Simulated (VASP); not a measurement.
# RbCl: optical spectrum of independent particles, by functional and spin-orbit coupling

RbCl, Fm-3m (no. 225), 2 atoms in the cell.

| Functional | Spin-orbit coupling | ε at zero frequency, electronic | Refractive index at 633 nm | Refractive index at 1064 nm | Direct gap on the mesh (eV) |
|---|---|---|---|---|---|
| PBE | no | 2.57 | 1.63 | 1.61 | 5.05 |
| LDA | no | 2.69 | 1.66 | 1.65 | 4.60 |
| PBEsol | no | 2.62 | 1.64 | 1.62 | 4.89 |
| r2SCAN | no | 2.43 | 1.58 | 1.56 | 5.65 |
| SCAN | no | 2.43 | 1.58 | 1.56 | 5.60 |
| PBE | yes | 2.58 | 1.63 | 1.61 | 5.00 |

Limits: The pull between electron and hole is left out; the onset follows the functional's gap, which semilocal functionals usually make too small.

## Input of the first row

INCAR:
```
PREC = Accurate
ENCUT = 300
ISMEAR = 0
SIGMA = 0.02
EDIFF = 1E-7
LASPH = True
KPAR = 4
LWAVE = True
LCHARG = False
LOPTICS = True
ALGO = Normal
NBANDS = 24
NEDOS = 2000
CSHIFT = 0.1
GGA = PE
```

KPOINTS:
```
k-points
0
Gamma
  12 12 12
```

POSCAR:
```
RbCl
1.0
    0.0000000000      3.2740000000      3.2740000000
    3.2740000000      0.0000000000      3.2740000000
    3.2740000000      3.2740000000      0.0000000000
Rb Cl
1 1
Direct
    0.0000000000      0.0000000000      0.0000000000
    0.5000000000      0.5000000000      0.5000000000
```

Commands:
```
cat potpaw_PBE.64/Rb_sv/POTCAR potpaw_PBE.64/Cl/POTCAR > POTCAR
mpirun -np 4 vasp_std > vasp.out
```

Changes of the last row against the first:
```
- NBANDS = 24
+ NBANDS = 48
+ LSORBIT = True
+ MAGMOM = 6*0
+ GGA_COMPAT = False
- mpirun -np 4 vasp_std > vasp.out
+ mpirun -np 4 vasp_ncl > vasp.out
```

VASP 6.6.1 took 12 s on 4 cores (Intel Xeon 6975P-C (Granite Rapids)), a shared host.
